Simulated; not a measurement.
Input and command of a calculation (plane waves; scalar-relativistic PAW potentials unless the input names others):

```yaml
crystal:
  lattice:
    - [0.0, -1.8075, -1.8075]
    - [0.0, 1.8075, -1.8075]
    - [3.615, 0.0, 0.0]
  atoms:
    - { symbol: Cu, position: [0.5, 0.5, 0.5] }
    - { symbol: Cu, position: [0.0, 0.0, 0.0] }
basis:
  ecutwfc: 420
kpoints:
  mp_grid: { grid: [18, 18, 14] }
hamiltonian:
  xc: PBE-sol
scf:
  occupations: { method: gaussian, width: 0.15 }
  max_iter: 80
output:
  forces: true
  eigenvalues: true
  stress: true
```

```bash
dft run input.yaml --threads 2 --pin off --max-ram 5120MiB --backend cpu --events-out ev --progress --plain --runs-dir out
```

Question: What is wrong with this input?

Answer: The program refuses it, because of an unknown functional (hamiltonian.xc: "lda" → "PBE-sol"; the functional meant is spelt pbesol). With the sound run's settings it is accepted.

Abridged log:
```
Error: YAML parse error: error: line 14 column 7: hamiltonian.xc: unknown variant `PBE-sol`, expected one of `lda`, `lda-pw`, `pw92`, `pbe`, `pbesol`, `rpbe`, `revpbe`, `blyp`, `pbe0`, `revpbe0`, `b3lyp`, `b3lyp5`, `hse06`, `wpbeh`, `hiss`, `lc_wpbe`, `cam_b3lyp`, `hf`, `r2scan`, `r2scanh`, `r2scan0`, `r2scan50`
  --> <input>:14:7
   |
12 |   mp_grid: { grid: [18, 18, 14] }
13 | hamiltonian:
14 |   xc: PBE-sol
   |       ^ hamiltonian.xc: unknown variant `PBE-sol`, expected one of `lda`, `lda-pw`, `pw92`, `pbe`, `pbesol`, `rpbe`, `revpbe`, `blyp`, `pbe0`, `revpbe0`, `b3lyp`, `b3lyp5`, `hse06`, `wpbeh`, `hiss`, `lc_wpbe`, `cam_b3lyp`, `hf`, `r2scan`, `r2scanh`, `r2scan0`, `r2scan50`
15 | scf:
16 |   occupations: { method: gaussian, width: 0.15 }
   |
```